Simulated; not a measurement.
Geometry optimisation: input, command and trajectory.

```yaml
crystal:
  lattice:
    - [1.901902829, 1.0980641103, 5.8737544137]
    - [-1.901902829, 1.0980641103, 5.8737544137]
    - [0.0, -2.1961282206, 5.8737544137]
  atoms:
    - { symbol: Cd, position: [0.0, 0.0, 0.0] }
    - { symbol: Cl, position: [0.2528243734, 0.2528243734, 0.2528243734] }
    - { symbol: Cl, position: [0.7471756266, 0.7471756266, 0.7471756266] }
basis:
  ecutwfc: 500
kpoints:
  mp_grid: { grid: [9, 9, 9] }
hamiltonian:
  xc: r2scan
scf:
  occupations: { method: gaussian, width: 0.02 }
output:
  forces: true
  stress: true
  eigenvalues: true
relax:
  adjacent_minimum: "off"
  f_tol: 0.01
  max_steps: 30
  cell: { stress_tol: 0.1, fix: [volume] }
```

```bash
dft run input.yaml --threads 1 --pin off --max-ram 2560MiB --backend cpu --events-out ev --progress --plain --runs-dir out
```

Level of theory: DFT r2SCAN, scalar-relativistic, plane waves, PAW.

The volume is held at 0.94 times that of the relaxed cell.

Of 5 frames 4 are shown, positions in Å and forces in eV/Å; the SCF threshold varies from step to step. Steps run on the plane waves of an earlier cell, with a Pulay correction in the pressure. The basis is chosen afresh for the last frame, the zero of the energies, and at times for earlier ones too; energy and pressure step there, also at an unchanged geometry.

```xyz
3
Lattice="1.9019 1.0981 5.8738 -1.9019 1.0981 5.8738 0.0000 -2.1961 5.8738" Properties=species:S:1:pos:R:3:forces:R:3 pbc="T T T" step=1 free_energy_over_end_meV_per_atom=3.05 pressure_GPa=2.27
Cd    0.0000    0.0000    0.0000    0.0000    0.0000    0.0000
Cl    0.0000    0.0000    4.4551    0.0000    0.0000   -0.2273
Cl    0.0000    0.0000   13.1662    0.0000    0.0000    0.2273
3
Lattice="1.9093 1.1023 5.8283 -1.9093 1.1023 5.8283 0.0000 -2.2047 5.8283" Properties=species:S:1:pos:R:3:forces:R:3 pbc="T T T" step=2 free_energy_over_end_meV_per_atom=1.95 pressure_GPa=0.37
Cd    0.0000    0.0000    0.0000    0.0000    0.0000    0.0000
Cl    0.0000    0.0000    4.3601    0.0000    0.0000    0.1956
Cl    0.0000    0.0000   13.1249    0.0000    0.0000   -0.1956
3
Lattice="1.9116 1.1037 5.8141 -1.9116 1.1037 5.8141 0.0000 -2.2074 5.8141" Properties=species:S:1:pos:R:3:forces:R:3 pbc="T T T" step=3 free_energy_over_end_meV_per_atom=0.06 pressure_GPa=1.09
Cd    0.0000    0.0000    0.0000    0.0000    0.0000    0.0000
Cl    0.0000    0.0000    4.3749    0.0000    0.0000    0.0105
Cl    0.0000    0.0000   13.0675    0.0000    0.0000   -0.0105
3
Lattice="1.9140 1.1051 5.7995 -1.9140 1.1051 5.7995 0.0000 -2.2101 5.7995" Properties=species:S:1:pos:R:3:forces:R:3 pbc="T T T" step=5 free_energy_over_end_meV_per_atom=0.00 pressure_GPa=1.10
Cd    0.0000    0.0000    0.0000    0.0000    0.0000    0.0000
Cl    0.0000    0.0000    4.3648    0.0000    0.0000   -0.0010
Cl    0.0000    0.0000   13.0336    0.0000    0.0000    0.0010
```

The run took 40 s on 1 thread of Intel(R) Xeon(R) Platinum 8559C (Emerald Rapids), with other jobs on the host, peak memory 0.76 GiB.

The cell holds layers, and r2SCAN describes their binding at middle range but leaves out its long-range dispersion part.